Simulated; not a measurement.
Runs of the program on CuPd (Skaergaardite). Symmetry: Pm-3m, No. 221, cubic system. Conventional cell: a = 2.988 Å, b = 2.988 Å, c = 2.988 Å, α = 90.00°, β = 90.00°, γ = 90.00°. Pd (site symmetry m-3m) is surrounded by 8 Cu at 2.59 Å. Cu (site symmetry m-3m) is surrounded by 8 Pd at 2.59 Å.

```csv
task,level,spin,cell,k mesh,gap on the mesh (eV),pressure (GPa)
single point,PBE0,"SOC, no magnetisation",as given,4 × 4 × 4,none,3.9
single point,PBE0,off,as given,5 × 5 × 5,none,(a)
single point,PBEsol0,off,as given,5 × 5 × 5,none,-4.0
relaxation of cell and atoms,PBEsol0,off,relaxed,5 × 5 × 5,none,0.0
```

Alike in all rows: potentials or basis built-in PAW; cutoff (eV) 420; smearing fermi-dirac 0.05 eV; the mesh is coarse, so values aren't converged.

Estimate the missing entries.

(a) 2.3.

Caveats: all runs use coarse meshes; the PAW data sets come from PBE, with cores solved anew for the run's functional, which leaves a small shift of forces and pressure; the thresholds are loose for stress (some runs); the plane-wave basis is chosen anew once the cell has moved, so the energies of steps on either side of that aren't comparable (some runs).

A k mesh can miss the band edges, and rows without SOC leave out spin-orbit coupling on Pd.

A gap of «none» marks a metal or a gap under the smearing width.

Cost: 4 timed runs behind this (inputs of 2 atoms) needed 6.6 to 93 s of wall time each, on 2 threads of various AMD EPYC, Arm Neoverse and Intel Xeon processors, plus one NVIDIA H100 GPU for 2 of the runs. The hosts were shared, and the program was a development build.
